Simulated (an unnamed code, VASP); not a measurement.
**One calculation of AlP, two programs**

```xyz
4
Lattice="3.8116 0.0773 -0.0551 -1.8389 3.3395 0.0551 -0.0904 0.0522 6.4165" Properties=species:S:1:pos:R:3 pbc="T T T"
Al   -0.0125    2.2851   -0.0896
Al    1.9531    1.1502    3.2290
P    -0.1009    2.3361    2.5899
P     1.9475    1.1535    5.4995
```

Alike in both runs: task single point; functional PBEsol; k mesh 9 × 9 × 4; occupations gaussian, width 0.02 eV; no spin polarisation.

|  | VASP | unnamed code |
| --- | --- | --- |
| version | VASP 6.6.1 | unnamed code |
| potentials or method | VASP PAW PBE potentials, release 64 (Al, P) | scalar-relativistic, plane waves, PAW |
| plane-wave cutoff (eV) | 520 | 420 |
| valence electrons in the cell | 16 | 16 |

The unnamed code gave:

* gap on the k mesh at the Fermi level (eV): 0.86
* least direct gap on the mesh (eV): 1.88
* pressure (GPa): 1.3
* largest component of the traceless stress (GPa): 2.65
* rms of the force components (eV/Å): 1.070

Which values does VASP return?

gap on the k mesh at the Fermi level (eV): 0.86; least direct gap on the mesh (eV): 1.88; pressure (GPa): 1.3; largest component of the traceless stress (GPa): 2.66; rms of the force components (eV/Å): 1.071.

Atom by atom the forces differ by 0.002 eV/Å (rms over components). The unnamed code warned: «near_symmetry_operations_not_taken».

Caveats: the PAW data sets were made with another functional, which shifts forces and pressure a little (VASP); an odd mesh through Γ misses points on the zone boundary, where band edges often lie.

Run times:

|  | VASP | unnamed code |
| --- | --- | --- |
| wall time | not given | 30 s |
| run on | 1 core | 1 thread |
| processor | Intel Xeon Platinum 8488C (Sapphire Rapids) | not recorded |
| launch command | `mpirun -np 1 vasp_std > vasp.out` | `dft run input.yaml --threads 1 --pin off --max-ram 1331MiB --backend cpu --events-out ev --progress --plain --runs-dir out` |

Each time is that of a single run on a host shared with other jobs, which can slow it. A run may also have computed things that aren't shown. The unnamed code was a development build. These times show the scale of the cost.
